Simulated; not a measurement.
ZrTiN2 under changes of volume

One of the cells (10.980 Å³/atom); the others are scaled copies at fixed shape and fractional positions:

```
Zr Ti N
1.0
     1.57391    0.90870    5.11815
    -1.57391    0.90870    5.11815
     0.00000   -1.81740    5.11815
Zr Ti N
1 1 2
Direct
  0.50000 0.50000 0.50000
  0.00000 0.00000 0.00000
  0.25633 0.25633 0.25633
  0.74367 0.74367 0.74367
```

The cell comes from a database or a generator and needn't be the stable form of this composition.

```yaml
Program: an electronic-structure code
Functional: r2SCAN
Potentials_or_basis: all-electron LAPW, scalar-relativistic
Cutoff: 302 eV (chosen from the basis error)
Basis_error_allowed: 0.002 eV/atom
k_mesh: 10 × 10 × 10
Occupations: fermi-dirac, width 0.05 eV
Spin: no spin polarisation
```

```tsv
volume (Å³/atom)	energy over the lowest point (meV/atom)	pressure (GPa)	largest force (eV/Å)
10.321	?	?	?
10.541	4.41	6.3	0.118
10.760	0.00	0.3	0.172
10.980	3.34	-5.0	0.223
11.200	13.60	-9.8	0.269
11.419	30.10	-14.1	0.312
11.639	52.21	-18.0	0.352
```

Problem. What does the run at 10.321 Å³/atom give?

Solution. Energy over the lowest point 17.39 meV/atom; pressure 12.9 GPa; largest force 0.058 eV/Å.

Worked out: A Birch-Murnaghan fit of order 3 (a polynomial in V^(-2/3)) to the other rows has its minimum at 10.77 Å³/atom with B0 = V·E''(V) = 275 GPa and B' = 4.3 at fixed shape and positions, which overstates the stiffness. It gives 17.49 meV/atom at 10.321 Å³/atom, against the run's 17.39, and -dE/dV = 12.9 GPa, against 12.9.

Energies are extrapolated to zero smearing.

The runs don't all hold the same shells in valence.

Timing: 7 timed runs behind this (r2SCAN single point; inputs of 4 atoms) took 33 to 37 s of wall time each (median 36 s), on 2 threads of Arm Neoverse V2. Launch command: `dft run input.yaml --threads 2 --pin off --max-ram 8192MiB --backend cpu --events-out ev --progress --plain --runs-dir out`. The hosts were shared with other jobs. The program was a development build.
